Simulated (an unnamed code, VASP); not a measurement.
This is a calculation of Sr3SnO for the unnamed code.

input.yaml

```yaml
crystal:
  lattice:
    - [5.12, 0.0, 0.0]
    - [0.0, 5.12, 0.0]
    - [0.0, 0.0, 5.12]
  atoms:
    - { symbol: Sn, position: [0.0, 0.0, 0.0] }
    - { symbol: Sr, position: [0.5, 0.5, 0.0] }
    - { symbol: Sr, position: [0.5, 0.0, 0.5] }
    - { symbol: Sr, position: [0.0, 0.5, 0.5] }
    - { symbol: O, position: [0.5, 0.5, 0.5] }
hamiltonian:
  xc: pbe
  pseudopotentials: { kind: paw }
kpoints:
  mp_grid: { grid: [5, 5, 5] }
scf:
  occupations: { method: fermi_dirac, width: 0.05 }
output:
  forces: true
  stress: true
relax:
  f_tol: 0.01
  max_steps: 40
  cell: { stress_tol: 0.05 }
```

Potentials or basis: unnamed-code PAW.

Launch:

```bash
$ dft run input.yaml --threads 2 --pin off --max-ram 5632MiB --backend cpu --events-out ev --progress --plain --runs-dir out
```

Translate it to VASP 6.6.1. Potentials there: VASP PAW PBE potentials, release 54 (Sn, Sr_sv, O).

As run (the cutoff follows the program's own potentials):

Contents of INCAR:

```
  PREC = Accurate
  ENCUT = 580
  EDIFF = 1E-6
  ISMEAR = -1
  SIGMA = 0.05
  LREAL = False
  LASPH = True
  NELM = 60
  ALGO = Fast
  ISIF = 3
  LWAVE = False
  LCHARG = False
  GGA = PE
  IBRION = 2
  NSW = 40
  EDIFFG = -0.01
```

File KPOINTS:

```
regular mesh
0
Gamma
  5 5 5
```

The input POSCAR:

```
Sr3SnO
1.0
    5.1200000000      0.0000000000      0.0000000000
    0.0000000000      5.1200000000      0.0000000000
    0.0000000000      0.0000000000      5.1200000000
Sn Sr O
1 3 1
Direct
    0.0000000000      0.0000000000      0.0000000000
    0.5000000000      0.5000000000      0.0000000000
    0.5000000000      0.0000000000      0.5000000000
    0.0000000000      0.5000000000      0.5000000000
    0.5000000000      0.5000000000      0.5000000000
```

Potentials or basis: VASP PAW PBE potentials, release 54 (Sn, Sr_sv, O).

Command:

```sh
$ cat potpaw_PBE.54/Sn/POTCAR potpaw_PBE.54/Sr_sv/POTCAR potpaw_PBE.54/O/POTCAR > POTCAR
$ mpirun -np 1 vasp_std > vasp.out
```

Both were run:

|  | VASP | unnamed code | unnamed code less VASP |
| --- | --- | --- | --- |
| relaxed volume (Å³/atom) | 27.83 | 27.68 | -0.148 |
| relaxed cell length with the largest relative difference (Å) | 5.182 | 5.173 | -0.0092 |
| energy change over the relaxation (meV/atom) | -5 | -4 | +1.4 |

The two sets of potentials don't hold the same shells in valence.

Caveats: the plane-wave basis is chosen anew once the cell has moved, so the energies of steps on either side of that aren't comparable (unnamed code). PBE usually gives volumes a little too large and moduli too small. Zero-point motion and thermal expansion aren't in these numbers.

Run times:

- unnamed code: 11 s of wall time on 2 threads of an Intel Xeon at 2.5 GHz (Skylake/Cascade Lake), started by `dft run input.yaml --threads 2 --pin off --max-ram 5632MiB --backend cpu --events-out ev --progress --plain --runs-dir out`.

Each time is that of a single run on a host shared with other jobs, which can slow it. The unnamed code's time covers its whole relaxation, of 4 steps. The unnamed code was a development build. These times show the scale of the cost.
